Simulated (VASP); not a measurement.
## CdH2O2: single point with PBE

CdH2O2:

```
Cd O H
1.0
     3.51553    0.00000    0.00000
    -1.75776    3.04453    0.00000
     0.00000    0.00000    4.64298
Cd O H
1 2 2
Direct
  0.00000 0.00000 0.00000
  0.33333 0.66667 0.24063
  0.66667 0.33333 0.75937
  0.33333 0.66667 0.44904
  0.66667 0.33333 0.55096
```

The cell comes from a database or a generator and needn't be the stable form of this composition.

```json
{"Program": "VASP 6.6.1", "Task": "single point", "Functional": "PBE", "Potentials or basis": "VASP PAW PBE potentials, release 64 (Cd, O, H)", "Cutoff": "520 eV", "k mesh": "9 × 9 × 6", "Occupations": "fermi-dirac, width 0.05 eV", "Spin": "no spin polarisation", "Further INCAR settings": "ALGO = Normal; EDIFF = 1e-07; NBANDS = 21"}
```

| Property | Result |
| --- | --- |
| Pressure | 4.3 GPa |
| Largest force | 0.369 eV/Å |
| Band gap on the k mesh | 1.75 eV, indirect (least direct gap 2.09 eV) |

Forces on the atoms (eV/Å):
```
Cd   0.000  0.000  0.000
O    0.000  0.000 -0.284
O    0.000  0.000  0.284
H    0.000  0.000  0.369
H    0.000  0.000 -0.369
```

Stress tensor (GPa, compression positive):
```
3.95 0.00 0.00
0.00 3.95 0.00
0.00 0.00 4.89
```

Levels at points of the mesh, in eV from the valence-band top:
```tsv
k point	band 10	band 11	band 12	band 13	band 14	band 15	band 16	band 17
(0.00, 0.00, 0.00)	-1.02	-1.02	-0.33	-0.33	1.75	6.31	10.12	13.00
(0.00, 0.00, 0.50)	-1.26	-1.26	-0.06	-0.06	4.38	4.47	11.08	11.36
```

It took 51 s on 1 thread of Intel(R) Xeon(R) Platinum 8488C (Sapphire Rapids), on a shared host, peak memory 0.21 GiB.

Caveat: an odd mesh through Γ misses points on the zone boundary, where band edges often lie. A hybrid or GW would open this gap; PBE tends to underestimate it.
